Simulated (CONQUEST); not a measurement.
# HgF2 (Fm-3m) in CONQUEST: equation of state

Aim: energy against volume of HgF2 in PBEsol, for its equilibrium volume and stiffness.

All numbers are computed with CONQUEST 1.3; they aren't measurements. Logs are shortened: lines on timing, memory, paths and dates and some standing lists are left out, and cuts for length are marked.

## Step 1: The crystal as given

It takes space group Fm-3m (No. 225, cubic). The conventional cell has a = 5.540 Å, b = 5.540 Å, c = 5.540 Å, α = 90.00°, β = 90.00°, γ = 90.00°. Hg (site symmetry m-3m) has 8 F at 2.40 Å as nearest neighbours. Around F (site symmetry -43m) lie 4 Hg at 2.40 Å.

## Step 2: Equation of state, PBEsol, 13.32 Å³/atom (volume scaled by 0.94)

Conquest_input

```
IO.Title HgF2
IO.Coordinates coords.dat
IO.FractionalAtomicCoords T
IO.Iprint 2
IO.Iprint_init 1
General.NumberOfSpecies 2
General.PseudopotentialType hamann
AtomMove.TypeOfRun static
AtomMove.FullStress T
Grid.PointsAlongX 48
Grid.PointsAlongY 48
Grid.PointsAlongZ 60
DM.SolutionMethod diagon
Diag.MPMesh T
Diag.GammaCentred T
Diag.MPMeshX 7
Diag.MPMeshY 7
Diag.MPMeshZ 5
Diag.kT 0.00183747
minE.SCTolerance 1e-6
SC.MaxIters 100
IO.AtomChargeOutput T
%block ChemicalSpeciesLabel
1 200.590 Hg
2 19.000 F
%endblock
```

coords.dat

```
    7.2516402665     0.0000000000     0.0000000000
    0.0000000000     7.2516402665     0.0000000000
    0.0000000000     0.0000000000    10.2553680137
6
  0.0000000000   0.0000000000   0.0000000000 1 T T T
  0.5000000000   0.5000000000   0.5000000000 1 T T T
  0.0000000000   0.5000000000   0.2500000000 2 T T T
  0.5000000000   0.0000000000   0.7500000000 2 T T T
  0.0000000000   0.5000000000   0.7500000000 2 T T T
  0.5000000000   0.0000000000   0.2500000000 2 T T T
```

Potentials or basis: PseudoDojo NC PBEsol, DZP, grid of 48 × 48 × 60 points.

On the command line:

```bash
OMP_NUM_THREADS=1 Conquest
```

What it wrote:

```text
Simulation cell dimensions:     7.2516 a0 x     7.2516 a0 x    10.2554 a0

      Atomic coordinates (a0)
         Atom         X         Y         Z  Species
            1    0.0000    0.0000    0.0000        1
            2    3.6258    3.6258    5.1277        1
            3    0.0000    3.6258    2.5638        2
            4    3.6258    0.0000    7.6915        2
            5    0.0000    3.6258    7.6915        2
            6    3.6258    0.0000    2.5638        2

         Monkhorst-Pack mesh:   7 x   7 x   5 gamma-centred
        This calculation includes non-local pseudopotentials,
         with a maximum core radius of      6.54087044

    Job title: HgF2
    Job to be run: static calculation

[... 5 lines left out ...]
      Using Fermi-Dirac smearing

    Integration grid size:     48 x   48 x   60

    Integration grid spacing:  0.151 a0 x 0.151 a0 x 0.171 a0

    Number of species:  2
    --------------------------------------------------------
    |   #  mass (au)  Charge (e)  SF Rad (a0)  NSF  Label  |
    --------------------------------------------------------
    |   1    200.590      20.000        6.837   19  Hg     |
    |   2     19.000       7.000        4.615   13  F      |
    --------------------------------------------------------
          SCF tolerance:                 0.00000100
          SCF iterations:               100

    LibXC version:  6. 2. 2
    Using the GGA functional Perdew, Burke & Ernzerhof SOL
    Using the GGA functional Perdew, Burke & Ernzerhof SOL

           radial cut-off to be used is taken to be max PAO cut-off radius for this species:    6.540870

           greatest ang. mom. for making density from PAOs:  2

           radial cut-off to be used is taken to be max PAO cut-off radius for this species:    4.420713

           greatest ang. mom. for making density from PAOs:  2
    Minimum blocs/proc is     2160. Maximum blocs/proc is     2160
    set_atom_dens: In set_atomic_density, electrons :      68.000000000000
 matrix_size & matrix_size_padH =           90          90

    Screened ion int: energy:    -347.992416369376 Ha

    new_SC_potl: Starting.  Tolerance:  0.10000E-05

    PulayMixSC: Starting Pulay mixing, A_up =  0.500 A_dn =  0.500
    PulayMixSC: Spin non-polarised calculation.
          Harris-Foulkes Energy            :      -431.338989229535628 Ha
          (TS=0 as O(N) or entropic contribution is negligible)
          DFT Total Energy                 :      -431.134091735819993 Ha
          Total number of electrons        :        68.000000000001577
    PulayMixSC: Pulay iteration     1 residual:              0.31747E-02
          Harris-Foulkes Energy            :      -431.274208171083274 Ha
          GroundState Energy (E-(1/2)TS)   :      -431.274210495239174 Ha
          Free Energy (E-TS)               :      -431.274212819395075 Ha
          DFT Total Energy                 :      -431.234843882768928 Ha
          Total number of electrons        :        68.000004518677969
    PulayMixSC: Pulay iteration     2 residual:              0.21458E-02
          Harris-Foulkes Energy            :      -431.260756538721239 Ha
          GroundState Energy (E-(1/2)TS)   :      -431.260756641099647 Ha
          Free Energy (E-TS)               :      -431.260756743477998 Ha
          DFT Total Energy                 :      -431.259557210706134 Ha
          Total number of electrons        :        68.000005518679174
    PulayMixSC: Pulay iteration     3 residual:              0.68499E-03
          Harris-Foulkes Energy            :      -431.259796451506077 Ha
          GroundState Energy (E-(1/2)TS)   :      -431.259796561669077 Ha
          Free Energy (E-TS)               :      -431.259796671832135 Ha
          DFT Total Energy                 :      -431.259751246716178 Ha
          Total number of electrons        :        68.000009346826459
    PulayMixSC: Pulay iteration     4 residual:              0.44419E-04
          Harris-Foulkes Energy            :      -431.259779474564994 Ha
          GroundState Energy (E-(1/2)TS)   :      -431.259779575219682 Ha
          Free Energy (E-TS)               :      -431.259779675874313 Ha
          DFT Total Energy                 :      -431.259773225707704 Ha
          Total number of electrons        :        68.000007560129731
    PulayMixSC: Pulay iteration     5 residual:              0.19274E-04
          Harris-Foulkes Energy            :      -431.259777604096485 Ha
          GroundState Energy (E-(1/2)TS)   :      -431.259777707942817 Ha
          Free Energy (E-TS)               :      -431.259777811789149 Ha
          DFT Total Energy                 :      -431.259776971831911 Ha
          Total number of electrons        :        68.000008619610185
    PulayMixSC: Pulay iteration     6 residual:              0.57649E-05
          Harris-Foulkes Energy            :      -431.259777349620435 Ha
          GroundState Energy (E-(1/2)TS)   :      -431.259777452622529 Ha
          Free Energy (E-TS)               :      -431.259777555624680 Ha
          DFT Total Energy                 :      -431.259777349483898 Ha
          Total number of electrons        :        68.000009079917888
    PulayMixSC: Pulay iteration     7 residual:              0.10042E-06
    PulayMixSC: Reached SCF tolerance of  0.10042E-06 after      7 iterations
      | Number of electrons      =        68.000009
      |* band energy as 2Tr[K.H] =       -71.291690816449361 Ha
      |  screened ion-ion energy =      -347.992416369376031 Ha
      |  Ha correction           =        -0.474597357131056 Ha
      |  XC correction           =       -11.501067696311512 Ha
      | GS Energy as E-(1/2)TS   =      -431.259777452622529 Ha
      | Free Energy as E-TS      =      -431.259777555624680 Ha
      |* Harris-Foulkes energy   =      -431.259777349620435 Ha
      |* DFT total energy        =      -431.259777349483898 Ha
      |  estimated accuracy      =        -0.000000000136538 Ha

    force: Forces on atoms (Ha/a0)
    force:  Atom   X              Y              Z
    force:     1   0.0000000000   0.0000000000  -0.0000000000
    force:     2   0.0000000000   0.0000000000   0.0000000000
    force:     3  -0.0000000000   0.0000000000   0.0000000000
    force:     4   0.0000000000  -0.0000000000   0.0000000000
    force:     5  -0.0000000000   0.0000000000  -0.0000000000
    force:     6   0.0000000000  -0.0000000000   0.0000000000

    force: Maximum force :        0.00000000(Ha/a0) on atom         1 in z direction
    force: Force Residual:        0.00000000 Ha/a0
    force: Total stress:         -8.25789971     0.00000000     0.00000000 GPa
                             0.00000000    -8.25789971     0.00000000
                             0.00000000     0.00000000    -7.41617051
    force: Average pressure:      7.97732331 GPa

    force: Finished force
    get_E_and_F: Change in energy during last step of electronic optimisation:  0.25448E-06

    BIBLIOGRAPHY: Please consider citing the following references in the conquest.bib file

    CONQUEST:         Bowler2002pt, Miyazaki2004, Nakata2020
    Basis:            Bowler2019
    DM:               Bowler:2006xr
    Pseudopotentials: Hamann2013, Bowler2019
    XC references from LibXC:
```

Run time: 63 s. Hardware: 1 thread of Intel Xeon 6975P-C (Granite Rapids), shared host; peak memory 0.76 GiB.

Results:

| Property | Result |
| --- | --- |
| Free energy | -11735.1764 eV |
| Pressure | 8.0 GPa |
| Band gap on the k mesh | 0.80 eV |
| Mulliken charges | Hg +0.92; F -0.46 e |

Caveat: Mulliken charges move with the basis; spin-orbit coupling is left out, which moves the levels of the heavy elements; an odd mesh through Γ misses points on the zone boundary, where band edges often lie; the basis of atomic orbitals isn't converged, which shifts pressures, moduli and gaps; the run breaks the cell's symmetry a little.

## Step 3: Equation of state, PBEsol, 13.60 Å³/atom (volume scaled by 0.96)

Conquest_input is that of step 2.

coords.dat: that of step 2 with these lines changed.

```diff
@@ -1,4 +1,4 @@
-    7.2516402665     0.0000000000     0.0000000000
-    0.0000000000     7.2516402665     0.0000000000
-    0.0000000000     0.0000000000    10.2553680137
+    7.3027098384     0.0000000000     0.0000000000
+    0.0000000000     7.3027098384     0.0000000000
+    0.0000000000     0.0000000000    10.3275912947
 6
```

Potentials or basis: PseudoDojo NC PBEsol, DZP, grid of 48 × 48 × 60 points.

On the command line:

```bash
OMP_NUM_THREADS=1 Conquest
```

Run time: 63 s. Hardware: 1 thread of Intel Xeon 6975P-C (Granite Rapids), shared host; peak memory 0.76 GiB.

Results (log left out):

```yaml
Free_energy: -11735.2459 eV
Pressure: 5.0 GPa
Band_gap_on_the_k_mesh: 0.80 eV
Mulliken_charges: Hg +0.91; F -0.46 e
```

Caveat: Mulliken charges move with the basis; spin-orbit coupling is left out, which moves the levels of the heavy elements; an odd mesh through Γ misses points on the zone boundary, where band edges often lie; the basis of atomic orbitals isn't converged, which shifts pressures, moduli and gaps; the run breaks the cell's symmetry a little.

## Step 4: Equation of state, PBEsol, 13.89 Å³/atom (volume scaled by 0.98)

Conquest_input is that of step 3.

coords.dat: that of step 3 with these lines changed.

```diff
@@ -1,4 +1,4 @@
-    7.3027098384     0.0000000000     0.0000000000
-    0.0000000000     7.3027098384     0.0000000000
-    0.0000000000     0.0000000000    10.3275912947
+    7.3530749460     0.0000000000     0.0000000000
+    0.0000000000     7.3530749460     0.0000000000
+    0.0000000000     0.0000000000    10.3988183131
 6
```

On the command line:

```bash
OMP_NUM_THREADS=1 Conquest
```

It took 71 s on 1 thread of Intel Xeon 6975P-C (Granite Rapids), shared host; peak memory 0.73 GiB.

Results (log left out):

```yaml
Free_energy: -11735.2861 eV
Pressure: 2.8 GPa
Band_gap_on_the_k_mesh: 0.80 eV
Mulliken_charges: Hg +0.91; F -0.45 e
```

Caveat: Mulliken charges move with the basis; spin-orbit coupling is left out, which moves the levels of the heavy elements; an odd mesh through Γ misses points on the zone boundary, where band edges often lie; the basis of atomic orbitals isn't converged, which shifts pressures, moduli and gaps; the run breaks the cell's symmetry a little.

## Step 5: Equation of state, PBEsol, 14.17 Å³/atom

Conquest_input is that of step 4.

coords.dat: that of step 4 with these lines changed.

```diff
@@ -1,4 +1,4 @@
-    7.3530749460     0.0000000000     0.0000000000
-    0.0000000000     7.3530749460     0.0000000000
-    0.0000000000     0.0000000000    10.3988183131
+    7.4027593919     0.0000000000     0.0000000000
+    0.0000000000     7.4027593919     0.0000000000
+    0.0000000000     0.0000000000    10.4690827304
 6
```

On the command line:

```bash
OMP_NUM_THREADS=1 Conquest
```

Run time: 68 s. Hardware: 1 thread of Intel Xeon 6975P-C (Granite Rapids), shared host; peak memory 0.73 GiB.

Results (log left out):

```yaml
Free_energy: -11735.3046 eV
Pressure: 0.7 GPa
Band_gap_on_the_k_mesh: 0.80 eV
Mulliken_charges: Hg +0.90; F -0.45 e
```

Caveat: Mulliken charges move with the basis; spin-orbit coupling is left out, which moves the levels of the heavy elements; an odd mesh through Γ misses points on the zone boundary, where band edges often lie; the basis of atomic orbitals isn't converged, which shifts pressures, moduli and gaps; the run breaks the cell's symmetry a little.

## Step 6: Equation of state, PBEsol, 14.45 Å³/atom (volume scaled by 1.02)

Conquest_input is that of step 5.

coords.dat: that of step 5 with these lines changed.

```diff
@@ -1,4 +1,4 @@
-    7.4027593919     0.0000000000     0.0000000000
-    0.0000000000     7.4027593919     0.0000000000
-    0.0000000000     0.0000000000    10.4690827304
+    7.4517857172     0.0000000000     0.0000000000
+    0.0000000000     7.4517857172     0.0000000000
+    0.0000000000     0.0000000000    10.5384164248
 6
```

Potentials or basis: PseudoDojo NC PBEsol, DZP, grid of 48 × 48 × 60 points.

On the command line:

```bash
OMP_NUM_THREADS=1 Conquest
```

It took 68 s on 1 thread of Intel Xeon 6975P-C (Granite Rapids), shared host; peak memory 0.73 GiB.

The run converged. Its results:

| Property | Result |
| --- | --- |
| Free energy | -11735.2990 eV |
| Pressure | -1.8 GPa |
| Band gap on the k mesh | 0.79 eV |
| Mulliken charges | Hg +0.89; F -0.45 e |

Caveat: Mulliken charges move with the basis; spin-orbit coupling is left out, which moves the levels of the heavy elements; an odd mesh through Γ misses points on the zone boundary, where band edges often lie; the basis of atomic orbitals isn't converged, which shifts pressures, moduli and gaps.

## Step 7: Equation of state, PBEsol, 14.74 Å³/atom (volume scaled by 1.04)

Conquest_input is that of step 6.

coords.dat: that of step 6 with these lines changed.

```diff
@@ -1,4 +1,4 @@
-    7.4517857172     0.0000000000     0.0000000000
-    0.0000000000     7.4517857172     0.0000000000
-    0.0000000000     0.0000000000    10.5384164248
+    7.5001752922     0.0000000000     0.0000000000
+    0.0000000000     7.5001752922     0.0000000000
+    0.0000000000     0.0000000000    10.6068496178
 6
```

On the command line:

```bash
OMP_NUM_THREADS=1 Conquest
```

It took 63 s on 1 thread of Intel Xeon 6975P-C (Granite Rapids), shared host; peak memory 0.7 GiB.

The run converged. Its results:

| Property | Result |
| --- | --- |
| Free energy | -11735.2697 eV |
| Pressure | -3.6 GPa |
| Band gap on the k mesh | 0.78 eV |
| Mulliken charges | Hg +0.89; F -0.44 e |

Caveat: Mulliken charges move with the basis; spin-orbit coupling is left out, which moves the levels of the heavy elements; an odd mesh through Γ misses points on the zone boundary, where band edges often lie; the basis of atomic orbitals isn't converged, which shifts pressures, moduli and gaps; the run breaks the cell's symmetry a little.

## Step 8: Equation of state, PBEsol, 15.02 Å³/atom (volume scaled by 1.06)

Conquest_input is that of step 7.

coords.dat: that of step 7 with these lines changed.

```diff
@@ -1,4 +1,4 @@
-    7.5001752922     0.0000000000     0.0000000000
-    0.0000000000     7.5001752922     0.0000000000
-    0.0000000000     0.0000000000    10.6068496178
+    7.5479483973     0.0000000000     0.0000000000
+    0.0000000000     7.5479483973     0.0000000000
+    0.0000000000     0.0000000000    10.6744109909
 6
```

On the command line:

```bash
OMP_NUM_THREADS=1 Conquest
```

Run time: 66 s. Hardware: 1 thread of Intel Xeon 6975P-C (Granite Rapids), shared host; peak memory 0.67 GiB.

It converged, with:

| Property | Result |
| --- | --- |
| Free energy | -11735.2253 eV |
| Pressure | -4.8 GPa |
| Band gap on the k mesh | 0.78 eV |
| Mulliken charges | Hg +0.88; F -0.44 e |

Caveat: Mulliken charges move with the basis; spin-orbit coupling is left out, which moves the levels of the heavy elements; an odd mesh through Γ misses points on the zone boundary, where band edges often lie; the basis of atomic orbitals isn't converged, which shifts pressures, moduli and gaps.

## Step 9: Equation of state, PBEsol

Potentials or basis: PseudoDojo NC PBEsol, DZP, grid of 48 × 48 × 60 points.

No new run: the results of the series are fitted here.

Results:

```yaml
Equilibrium_volume: 14.23 Å³/atom
Bulk_modulus: 106 GPa
Pressure_derivative_of_the_bulk_modulus: "3.4 (rough: it moves with the points fitted)"
```

Energy against volume, from the lowest point:
| volume (Å³/atom) | energy (meV/atom) |
| --- | --- |
| 13.319 | 21.37 |
| 13.603 | 9.78 |
| 13.886 | 3.09 |
| 14.169 | 0.00 |
| 14.453 | 0.94 |
| 14.736 | 5.82 |
| 15.019 | 13.23 |

Caveat: the DZP basis gives volumes some 2 % larger than converged bases do, and moduli off by several per cent; the basis of atomic orbitals isn't converged, which shifts pressures, moduli and gaps. Zero-point motion and thermal expansion aren't in these numbers.
